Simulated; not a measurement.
The system is K2Se.

```xyz
3
Lattice="0.0000 3.8380 3.8380 3.8380 0.0000 3.8380 3.8380 3.8380 0.0000" Properties=species:S:1:pos:R:3 pbc="T T T"
Se    0.0000    0.0000    0.0000
K     5.7570    5.7570    5.7570
K     1.9190    1.9190    1.9190
```

```yaml
Program: an electronic-structure code
Task: single point
Functional: PBE
Potentials_or_basis: all-electron LAPW, scalar-relativistic
Cutoff: 126 eV (chosen from the basis error)
Basis_error_allowed: 0.001 eV/atom
k_mesh: 6 × 6 × 6
Occupations: fermi-dirac, width 0.05 eV
Spin: no spin polarisation
```

On this cell: pressure 0.5 GPa; largest force zero by symmetry; band gap on the k mesh 2.15 eV, indirect (least direct gap 2.29 eV).

The same run follows on a disturbed copy (atoms moved at random, drawn with an rms of 0.05 Å):

```xyz
3
Lattice="0.0000 3.8380 3.8380 3.8380 0.0000 3.8380 3.8380 3.8380 0.0000" Properties=species:S:1:pos:R:3 pbc="T T T"
Se    0.0046    0.0290   -0.0228
K     5.7748    5.7826    5.7601
K     1.9341    1.8823    1.9528
```

Q: What changes?

A: The energy moves by +1.9 meV/atom; pressure 0.5 GPa; largest force 0.131 eV/Å; band gap on the k mesh 2.14 eV, indirect (least direct gap 2.27 eV).

Forces in eV/Å, atoms in the order of the input:
```
Se   0.036 -0.074  0.090
K   -0.015 -0.029 -0.011
K   -0.021  0.104 -0.078
```

Stress tensor (GPa, compression positive):
```
 0.49 -0.07  0.13
-0.07  0.49 -0.01
 0.13 -0.01  0.48
```

A k mesh can miss the band edges.

Cost: of two timed runs behind this (PBE single point; inputs of 3 atoms), the shorter took 2.3 s of wall time and the longer 21 s, on 2 threads of Arm Neoverse V2. Launch command: `dft run input.yaml --threads 2 --pin off --max-ram 6144MiB --backend cpu --events-out ev --progress --plain --runs-dir out`. The hosts were shared, and the program was a development build.
